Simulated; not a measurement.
## CaMg: what symmetry allows forces and stress to be

```
Ca Mg
1.0
     4.37296    0.00000    0.00000
     0.00000    4.15496   -0.03814
     0.00000   -0.03657    3.93863
Ca Mg
1 1
Direct
  0.96275 0.00000 0.50000
  0.53725 0.50000 0.00000
```

All numbers below come from an electronic-structure code, DFT PBE, scalar-relativistic, plane waves, PAW.

Plane waves to 420 eV, a k mesh through Γ of 8×10×10 on the computed 2-atom cell and Gaussian smearing (0.10 eV); no spin polarisation.

This distorted cell has space group P2, with 2 operations.

Question: Without a calculation: in which directions can each atom feel a force?

Answer: A force must be left unchanged by every operation that keeps its atom in place, so it lies in the space that those operations leave fixed. Atoms that the group maps onto each other feel forces of one size.
| atom | site symmetry | operations at the site | equivalent to atom | allowed force (Cartesian) |
| --- | --- | --- | --- | --- |
| Ca1 | 2 | 2 | 1 | along (1.00, 0.00, 0.00) |
| Mg2 | 2 | 2 | 2 | along (1.00, 0.00, 0.00) |

That leaves 2 independent force components of 6, tied by 1 condition that the forces sum to zero, so 1 remains. A relaxation in this cell that keeps the symmetry moves the atoms in these directions alone.

Question: And the stress tensor?

Answer: It must be invariant under the point group, which leaves 4 independent components: xz, xy vanish.

Question: Do the computed values obey this?

Answer: Yes. Forces (eV/Å):
```
Ca1  0.474  0.000  0.000
Mg2 -0.474  0.000  0.000
```

Stress (GPa, compression positive, xx yy zz yz xz xy): -2.67 -2.22 -1.47 0.25 0.00 0.00. The program imposes the same operations on density, forces and stress, so this confirms the analysis and is no independent test of the calculation.

The PBE single point behind this (2 atoms in its input) needed 35 s on one thread (processor not recorded). The command was `dft run input.yaml --threads 1 --pin off --max-ram 1331MiB --backend cpu --events-out ev --progress --plain --runs-dir out`. The program was a development build.
